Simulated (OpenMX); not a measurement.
# CuO (Tenorite) (Cc) in OpenMX: a series of runs, part 2 of 2

OpenMX 3.8.5. Earlier steps stand in the parts before.

## Step 4: Single point, LDA, 9.96 Å³/atom (volume scaled by 0.98)

The input, CuO.dat:

```
System.CurrrentDirectory             ./
System.Name                          CuO
DATA.PATH                            ./DFT_DATA13
level.of.stdout                      1
level.of.fileout                     0
Species.Number                       2
<Definition.of.Atomic.Species
  Cu  Cu6.0H-s3p2d2          Cu_CA13H
  O   O6.0-s2p2d1            O_CA13
Definition.of.Atomic.Species>

Atoms.Number                         4
Atoms.SpeciesAndCoordinates.Unit     FRAC
<Atoms.SpeciesAndCoordinates
    1  Cu    0.4968000000    0.0032000000    0.5000000000   9.500  9.500
    2  Cu    0.0032000000    0.4968000000    0.0000000000   9.500  9.500
    3  O     0.4056000000    0.5714000000    0.7537000000   3.000  3.000
    4  O     0.5714000000    0.4056000000    0.2537000000   3.000  3.000
Atoms.SpeciesAndCoordinates>

Atoms.UnitVectors.Unit               Ang
<Atoms.UnitVectors
     2.3289136198   -1.7019003246    0.0000000000
     2.3289136198    1.7019003246    0.0000000000
    -0.8547786486    0.0000000000    5.0254794206
Atoms.UnitVectors>

scf.XcType                           LDA
scf.SpinPolarization                 off
scf.ElectronicTemperature            580.226
scf.maxIter                          100
scf.EigenvalueSolver                 band
scf.Kgrid                            11 11 5
scf.Mixing.Type                      rmm-diisk
scf.Init.Mixing.Weight               0.05
scf.Min.Mixing.Weight                0.001
scf.Max.Mixing.Weight                0.3
scf.Mixing.History                   25
scf.Mixing.StartPulay                8
scf.criterion                        1.0e-8
MD.Type                              nomd
scf.Ngrid                            36 36 70
scf.energycutoff                     500.0
```

Launch:

```console
> openmx CuO.dat -nt 1 > CuO.std
```

The run converged. Its results:

* Free energy: -11638.6336 eV
* Largest force: 0.820 eV/Å
* Band gap on the k mesh: none (metal or under the smearing width)
* Mulliken charges: Cu +0.34; O -0.34 e

Caveat: Mulliken charges move with the basis; the basis of atomic orbitals isn't converged, which shifts pressures, moduli and gaps; the run has no spin polarisation; semilocal functionals often make such compounds metallic where correlation or magnetic order opens a gap, which also shifts bond lengths.

## Step 5: Single point, LDA, 10.37 Å³/atom (volume scaled by 1.02)

Changes to CuO.dat since step 4:

```diff
@@ -22,5 +22,5 @@
 <Atoms.UnitVectors
-     2.3289136198   -1.7019003246    0.0000000000
-     2.3289136198    1.7019003246    0.0000000000
-    -0.8547786486    0.0000000000    5.0254794206
+     2.3601779360   -1.7247473506    0.0000000000
+     2.3601779360    1.7247473506    0.0000000000
+    -0.8662535568    0.0000000000    5.0929435705
 Atoms.UnitVectors>
```

Launch:

```console
> openmx CuO.dat -nt 1 > CuO.std
```

The run converged. Its results:

* Free energy: -11638.5678 eV
* Largest force: 0.793 eV/Å
* Band gap on the k mesh: none (metal or under the smearing width)
* Mulliken charges: Cu +0.35; O -0.35 e

Caveat: Mulliken charges move with the basis; the basis of atomic orbitals isn't converged, which shifts pressures, moduli and gaps; the run has no spin polarisation; semilocal functionals often make such compounds metallic where correlation or magnetic order opens a gap, which also shifts bond lengths.

## Step 6: Single point, LDA, 9.76 Å³/atom (volume scaled by 0.96)

Changes to CuO.dat since step 5:

```diff
@@ -22,5 +22,5 @@
 <Atoms.UnitVectors
-     2.3601779360   -1.7247473506    0.0000000000
-     2.3601779360    1.7247473506    0.0000000000
-    -0.8662535568    0.0000000000    5.0929435705
+     2.3129616560   -1.6902431073    0.0000000000
+     2.3129616560    1.6902431073    0.0000000000
+    -0.8489238166    0.0000000000    4.9910572484
 Atoms.UnitVectors>
```

Potentials or basis: OpenMX 2013 LDA set, Cu6.0H-s3p2d2, O6.0-s2p2d1, fixed grid of 36 × 36 × 70 points.

Launch:

```console
> openmx CuO.dat -nt 1 > CuO.std
```

The run converged. Its results:

| Item | Value |
| --- | --- |
| Free energy | -11638.6382 eV |
| Largest force | 0.919 eV/Å |
| Band gap on the k mesh | none (metal or under the smearing width) |
| Mulliken charges | Cu +0.34; O -0.34 e |

Caveat: Mulliken charges move with the basis; the basis of atomic orbitals isn't converged, which shifts pressures, moduli and gaps; the run has no spin polarisation; semilocal functionals often make such compounds metallic where correlation or magnetic order opens a gap, which also shifts bond lengths.

## Step 7: Single point, LDA, 10.57 Å³/atom (volume scaled by 1.04)

Changes to CuO.dat since step 6:

```diff
@@ -22,5 +22,5 @@
 <Atoms.UnitVectors
-     2.3129616560   -1.6902431073    0.0000000000
-     2.3129616560    1.6902431073    0.0000000000
-    -0.8489238166    0.0000000000    4.9910572484
+     2.3755041962   -1.7359473225    0.0000000000
+     2.3755041962    1.7359473225    0.0000000000
+    -0.8718787375    0.0000000000    5.1260155593
 Atoms.UnitVectors>
```

Launch:

```console
> openmx CuO.dat -nt 1 > CuO.std
```

The run converged. Its results:

- Free energy: -11638.5111 eV
- Largest force: 0.789 eV/Å
- Band gap on the k mesh: none (metal or under the smearing width)
- Mulliken charges: Cu +0.35; O -0.35 e

Caveat: Mulliken charges move with the basis; the basis of atomic orbitals isn't converged, which shifts pressures, moduli and gaps; the run has no spin polarisation; semilocal functionals often make such compounds metallic where correlation or magnetic order opens a gap, which also shifts bond lengths.

## Step 8: Single point, LDA, 9.55 Å³/atom (volume scaled by 0.94)

Changes to CuO.dat since step 7:

```diff
@@ -22,5 +22,5 @@
 <Atoms.UnitVectors
-     2.3755041962   -1.7359473225    0.0000000000
-     2.3755041962    1.7359473225    0.0000000000
-    -0.8718787375    0.0000000000    5.1260155593
+     2.2967865698   -1.6784228387    0.0000000000
+     2.2967865698    1.6784228387    0.0000000000
+    -0.8429870921    0.0000000000    4.9561536082
 Atoms.UnitVectors>
```

Launch:

```console
> openmx CuO.dat -nt 1 > CuO.std
```

It converged, with:

| Property | Result |
| --- | --- |
| Free energy | -11638.6213 eV |
| Largest force | 0.939 eV/Å |
| Band gap on the k mesh | none (metal or under the smearing width) |
| Mulliken charges | Cu +0.34; O -0.34 e |

Caveat: Mulliken charges move with the basis; the basis of atomic orbitals isn't converged, which shifts pressures, moduli and gaps; the run has no spin polarisation; semilocal functionals often make such compounds metallic where correlation or magnetic order opens a gap, which also shifts bond lengths.

## Step 9: Single point, LDA, 10.77 Å³/atom (volume scaled by 1.06)

Changes to CuO.dat since step 8:

```diff
@@ -22,5 +22,5 @@
 <Atoms.UnitVectors
-     2.2967865698   -1.6784228387    0.0000000000
-     2.2967865698    1.6784228387    0.0000000000
-    -0.8429870921    0.0000000000    4.9561536082
+     2.3906352041   -1.7470046099    0.0000000000
+     2.3906352041    1.7470046099    0.0000000000
+    -0.8774322550    0.0000000000    5.1586662202
 Atoms.UnitVectors>
```

Potentials or basis: OpenMX 2013 LDA set, Cu6.0H-s3p2d2, O6.0-s2p2d1, fixed grid of 36 × 36 × 70 points.

Launch:

```console
> openmx CuO.dat -nt 1 > CuO.std
```

It converged, with:

- Free energy: -11638.4403 eV
- Largest force: 0.788 eV/Å
- Band gap on the k mesh: none (metal or under the smearing width)
- Mulliken charges: Cu +0.35; O -0.35 e

Caveat: Mulliken charges move with the basis; the basis of atomic orbitals isn't converged, which shifts pressures, moduli and gaps; the run has no spin polarisation; semilocal functionals often make such compounds metallic where correlation or magnetic order opens a gap, which also shifts bond lengths.

## Step 10: Equation of state, LDA

Potentials or basis: OpenMX 2013 LDA set, Cu6.0H-s3p2d2, O6.0-s2p2d1, fixed grid of 36 × 36 × 70 points.

No new run: the results of the series are fitted here.

What came out:

* Equilibrium volume: 9.81 Å³/atom
* Bulk modulus at fixed shape and positions: 201 GPa
* Pressure derivative of the bulk modulus: 4.6

Energy against volume, from the lowest point:
| volume (Å³/atom) | energy (meV/atom) |
| --- | --- |
| 9.553 | 4.24 |
| 9.756 | 0.00 |
| 9.959 | 1.15 |
| 10.163 | 7.21 |
| 10.366 | 17.60 |
| 10.569 | 31.80 |
| 10.772 | 49.47 |

Caveat: volumes in these bases differ from converged ones by about 1 %, for some elements by several; the cell was scaled at fixed shape and fractional positions, which overstates the stiffness of a crystal with free parameters, most of all of layers and chains; the basis of atomic orbitals isn't converged, which shifts pressures, moduli and gaps; the run has no spin polarisation.
